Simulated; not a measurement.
**InGaP₂: a line through an energy map**

One table from this session's results is given with a row withheld; the runs are named, their logs left out.

Computed with an electronic-structure code (DFT PBEsol, scalar-relativistic, plane waves, PAW, unless a step's input says otherwise).

17 further runs of the same task are left out: 17 set aside as unsound or not needed.

### The system as given

The structure is trigonal, space group R3m (No. 160). Conventional cell: a = 3.999 Å, b = 3.999 Å, c = 19.687 Å, α = 90.00°, β = 90.00°, γ = 120.00°. Around In (site symmetry 3m) lie 4 P at 2.50 to 2.54 Å. Around Ga (site symmetry 3m) lie 4 P at 2.35 to 2.42 Å. P (site symmetry 3m) is surrounded by 1 Ga at 2.35 Å and 3 In at 2.50 Å. P (site symmetry 3m) has 3 Ga at 2.42 Å and 1 In at 2.54 Å as nearest neighbours.

As a file:

```
In Ga P
1.0
     1.99964    1.15449    6.56245
    -1.99964    1.15449    6.56245
     0.00000   -2.30898    6.56245
In Ga P
1 1 2
Cartesian
  0.0000 0.0000 9.8578
  0.0000 0.0000 0.0012
  0.0000 0.0000 2.3499
  0.0000 0.0000 12.4003
```

It goes back to an entry of the Materials Project, which need not be the stable form.

This cell was relaxed beforehand with the same method: volume 22.72 Å³/atom, gap on the mesh 0.66 eV.

### The scan

The energy is mapped over volume and the cell's shape.

- volume per atom: 7 values from 19.09 to 26.36 Å³
- c/a of the conventional cell: 7 values from 4.543 to 5.334

Nothing else is relaxed (fractional coordinates fixed). Energies count from the relaxed crystal. Points are written as (first, second).

Set-up of the first run:

The input, input.yaml:

```yaml
crystal:
  lattice:
    - [1.9206615623, 1.1088944699, 5.9751781205]
    - [-1.9206615623, 1.1088944699, 5.9751781205]
    - [0.0, -2.2177889402, 5.9751781204]
  atoms:
    - { symbol: In, position: [0.5007151805, 0.5007151805, 0.5007151805] }
    - { symbol: Ga, position: [6.29082e-05, 6.29082e-05, 6.29082e-05] }
    - { symbol: P, position: [0.1193607922, 0.1193607922, 0.1193607922] }
    - { symbol: P, position: [0.6298601191, 0.6298601191, 0.6298601191] }
basis:
  ecutwfc: 420
kpoints:
  mp_grid: { grid: [9, 9, 9] }
hamiltonian:
  xc: pbesol
  pseudopotentials: { kind: paw, paw: { folder: soft_1 } }
scf:
  occupations: { method: gaussian, width: 0.05 }
output:
  forces: true
  stress: true
  eigenvalues: true
```

Started as:

```bash
> dft run input.yaml --threads 1 --pin off --max-ram 2048MiB --backend cpu --events-out ev --progress --plain --runs-dir out
```

Steps of the session up to this table: The run at (19.09 Å³, 4.667); Point (20.30 Å³, 4.667); The run at (21.51 Å³, 4.667); Point (22.72 Å³, 4.667); Point (26.36 Å³, 4.667).

One of the session's tables, all rows but one given; the rest of the session is left out.

```
volume per atom (Å³)  energy (meV/atom)  slope (meV/atom per Å³)  pressure (GPa)  band gap on the k-mesh (eV)  largest force on an atom (eV/Å)
               19.09                221                     −124            19.9                         1.05                             1.45
               20.30                104                      −71            11.4                         1.05                             1.10
               21.51                  ?                        ?               ?                            ?                                ?
               22.72                 22                       −3             0.5                         0.62                             0.66
               23.94                 32                       19            −3.0                         0.41                             0.57
               25.15                 66                       35            −5.6                         0.23                             0.51
               26.36                116                       47            −7.5                         0.09                             0.46
```

Q: Estimate the row for volume per atom (Å³) = 21.51 from the others.

Worked estimate for «energy (meV/atom)». A straight line through the neighbours (20.30, 104) and (22.72, 22) gives 104 + (22 − 104) × (21.51 − 20.30) / (22.72 − 20.30) = 63; a parabola fitted to 4 rows on both sides gives 42.

The run gave: energy (meV/atom): 42; slope (meV/atom per Å³): −32; pressure (GPa): 5.1; band gap on the k-mesh (eV): 0.84; largest force on an atom (eV/Å): 0.82. In «energy (meV/atom)» the line misses by +21 and the parabola by +0.

Energies count from the relaxed crystal. Rows without a step come from runs not printed here or follow by symmetry. Slopes come from the forces (and the stress, where the cell changes), not from differences of energies.

The lowest point of the line is at 22.72 Å³, 22 meV/atom from the zero. Energies and slopes round the minimum, fitted together, put the minimum at 22.864 Å³, with a curvature of about 20 meV/atom per (Å³)². V·d²E/dV² there is about 74 GPa, a bulk modulus under this line's constraint. The well is lopsided: two grid steps out, the energy rises by 82 meV/atom towards smaller values and 44 meV/atom towards larger ones. The highest point computed, at 19.09 Å³, lies 199 meV/atom above the lowest. This is one cut through a surface in two coordinates; the map's lowest point lies off it. The gap on the mesh closes on part of the grid.

Limits of these values: These are semilocal Kohn-Sham gaps, which aren't the measured quantity. Warnings in the runs' records: pseudo functional mismatch.

Time and hardware: 7 timed runs behind this (inputs of 4 atoms) took 5.2 s to 5.6 min of wall time each (median 7.1 s), on one thread of AMD EPYC 9R45 (Zen 5). Among them: PBEsol single point (5 runs), 5.2 to 7.2 s each; PBEsol cell relaxation, 67 s. The times give a sense of scale, and aren't a controlled comparison. The hosts were shared with other jobs. The program was a development build.
